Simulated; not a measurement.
Crystal: TiW.

```xyz
2
Lattice="1.5937 -2.2546 0.0000 1.5937 2.2546 0.0000 0.0000 0.0000 4.4681" Properties=species:S:1:pos:R:3 pbc="T T T"
W     1.5937    0.0000    2.2341
Ti    0.0000    0.0000    0.0000
```

The cell comes from a database or a generator and needn't be the stable form of this composition.

* Program: an electronic-structure code
* Task: single point
* Functional: PBEsol
* Potentials or basis: built-in PAW
* Cutoff: 420 eV (not typed: the program's choice for these potentials)
* k mesh: 10 × 10 × 6
* Occupations: fermi-dirac, width 0.05 eV
* Spin: no spin polarisation

On this cell: pressure -5.2 GPa; largest force under 0.003 eV/Å; band gap on the k mesh none (metal or under the smearing width).

The same run follows on a disturbed copy (atoms moved at random, drawn with an rms of 0.05 Å):

```
CELL_PARAMETERS angstrom
1.59373 -2.25463 0.00000
1.59373 2.25463 0.00000
0.00000 0.00000 4.46812
ATOMIC_POSITIONS crystal
W 0.51785 0.48897 0.50086
Ti 0.00599 0.01362 0.98539
```

**Question.** What does the disturbed cell give?

**Answer.** The energy (extrapolated to zero smearing) moves by +14.4 meV/atom; pressure -4.7 GPa; largest force 0.568 eV/Å; band gap on the k mesh none (metal or under the smearing width).

Forces on the atoms (eV/Å):
```
W    0.125  0.251 -0.494
Ti  -0.125 -0.251  0.494
```

Stress tensor (GPa, compression positive):
```
-4.89 -0.08 -0.05
-0.08 -4.35 -0.22
-0.05 -0.22 -4.95
```

Caveats: the PAW data sets come from PBE, with cores solved anew for the run's functional, which leaves a small shift of forces and pressure.

Of two timed runs behind this (PBEsol single point; inputs of 2 atoms), the shorter took 2.9 s of wall time and the longer 10 s, on one thread of Intel Xeon at 2.3 GHz. Launch command: `dft run input.yaml --threads 1 --pin off --max-ram 3584MiB --backend cpu --events-out ev --progress --plain --runs-dir out`. The hosts were shared, so the times are rough. The program was a development build.
